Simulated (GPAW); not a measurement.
Input of a GPAW 26.7.0 run:

run.py

```python
from ase import Atoms
from ase.filters import FrechetCellFilter
from ase.io import write
from ase.optimize import BFGS
from ase.units import GPa
from gpaw import GPAW, PW, setup_paths

setup_paths.insert(0, '.')

atoms = Atoms(['C', 'C'],
              cell=[[0.0, 1.78337, 1.78337],
                    [1.78337, 0.0, 1.78337],
                    [1.78337, 1.78337, 0.0]],
              scaled_positions=[[0.75, 0.75, 0.75],
                                [0.5, 0.5, 0.5]],
              pbc=True)

calc = GPAW(mode=PW(800),
            xc='PBEsol',
            kpts={'size': (13, 13, 13), 'gamma': True},
            occupations={'name': 'fermi-dirac', 'width': 0.05},
            nbands=11,
            convergence={'density': 1e-05, 'forces': 0.0001},
            maxiter=150,
            txt='gpaw.txt')
atoms.calc = calc
opt = BFGS(FrechetCellFilter(atoms, scalar_pressure=2 * GPa), trajectory='relax.traj', logfile='-')
done = opt.run(fmax=0.02, steps=60)
calc.write('gs.gpw')
write('result.traj', atoms)
print('Converged:', done)
print('Cell:', atoms.cell.cellpar().round(4))
print('Volume:', round(atoms.get_volume(), 4))
print(atoms.get_scaled_positions().round(5))
```

Potentials or basis: PAW data sets generated in the run's folder for this functional, pw.

The run is started by

```console
$ gpaw-setup -f PBEsol C
$ OMP_NUM_THREADS=1 python run.py
```

Task: What does it give for the band gap on the k mesh?

Result: 4.05 eV, indirect (least direct gap 5.59 eV).

Task: Predict the space group after relaxing (to 0.05 Å).

Result: Fd-3m (No. 227).

Task: What does it give for the relaxed volume?

Result: 5.58 Å³/atom.

Task: Predict the relaxed cell.

Result: a = 2.509 Å, b = 2.509 Å, c = 2.509 Å, α = 60.00°, β = 60.00°, γ = 60.00°.

Final structure:
```xyz
2
Lattice="0.0000 1.7738 1.7738 1.7738 0.0000 1.7738 1.7738 1.7738 0.0000" Properties=species:S:1:pos:R:3 pbc="T T T"
C     2.6607    2.6607    2.6607
C     1.7738    1.7738    1.7738
```

Caveat: the real-space grid changes only in steps as the cell moves; an odd mesh through Γ misses points on the zone boundary, where band edges often lie.

Timing: the PBEsol cell relaxation behind this (2 atoms in its input) took 28 s (wall time) on one thread of Arm Neoverse V2. The host was shared with other jobs.
